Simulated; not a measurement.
## NiO2: equilibrium cell

Method: plane-wave DFT with PAW (420 eV, 500 eV for r²SCAN). Each run relaxes cell and atoms to zero pressure from this start:

```
Ni O
1.0
     2.43770   -1.40705    0.00000
     2.43770    1.40705    0.00000
    -1.60732    0.00000    4.52531
Ni O
1 2
Direct
  0.00000 0.00000 0.00000
  0.73800 0.73800 0.23100
  0.26200 0.26200 0.76900
```

```
Γ-centred k-mesh : 12×12×6
occupation rule  : Gaussian smearing, 0.02 eV
spin treatment   : unpolarised
```

Lengths are those of the conventional cell, space group R-3m.

```
dispersion correction a (Å) c (Å) volume (Å³/atom) gap on mesh (eV)
         PBEsol, none  2.785  14.579             10.88              1.04
       PBEsol, D3(BJ)  2.779  13.046              9.70              0.88
   PBEsol, D3(BJ)+ATM  2.781  13.153              9.79              0.89
           PBEsol, D4  2.785  13.143              9.81              0.89
         r2SCAN, none  2.776  13.840             10.27              1.48
        r2SCAN, rVV10  2.771  13.133              9.71              1.38
```

Cost: 6 runs of about 11 core-minutes in all, on Intel Xeon Processor @ 2.70GHz (shared hosts).